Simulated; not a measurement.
# How much do the gradients of Zr3N4 depend on the method?

Cell: a COD entry whose atoms were relaxed with PBE, the cell held.

Space group I-43d (No. 220); a = 6.7400 Å.

```csv
site,Wyckoff,site symmetry,x,y,z
Zr,12a,-4..,0.3750,0.0000,0.2500
N,16c,.3.,0.0687,0.0687,0.0687
```

One atom of each set is listed; the run and its k-mesh use a cell of 14 atoms with edges of 5.84, 5.84, 5.84 Å.

First run. The numbers come from a DFT calculation (PBE, plane waves and PAW, scalar-relativistic, 420 eV cutoff, Γ-centred 6×6×6 k-points, Fermi–Dirac smearing 0.02 eV).

```
site  V_zz (10²¹ V/m²)     η
  Zr              9.98  0.00
   N              0.57  0.00
```

Second run. The same atoms and settings, except that the functional is r2SCAN and the cutoff is 500 eV.

Question: What does the second run give?

Answer: 

```json
{"site": "Zr", "V_zz": "10.11", "η": "0.00", "change of V_zz": "+0.13"}
{"site": "N", "V_zz": "0.61", "η": "0.00", "change of V_zz": "+0.04"}
```

The largest change of V_zz is on Zr, from 9.98 to 10.11. In per cent, |V_zz| changes by +1 on Zr, +7 on N (all sites that start above 0.5).

Without spin–orbit coupling (the program notes it for Zr) the gradients can shift by some per cent, and by up to a factor of two, as the program warns.
For the first run: With a gap of 0.7 eV on this mesh, small gradients can still move by 0.1 × 10²¹ V/m² or more as the k-mesh gets denser.

Timing: of two timed runs behind this (inputs of 14 atoms), the shorter took 19 s of wall time and the longer 23 s, on one thread of Intel Xeon 6975P-C (Granite Rapids). Launch command: `dft run input.yaml --threads 1 --pin off --max-ram 2560MiB --backend cpu --events-out ev --progress --plain --runs-dir out`. The hosts were shared, and the program was a development build.
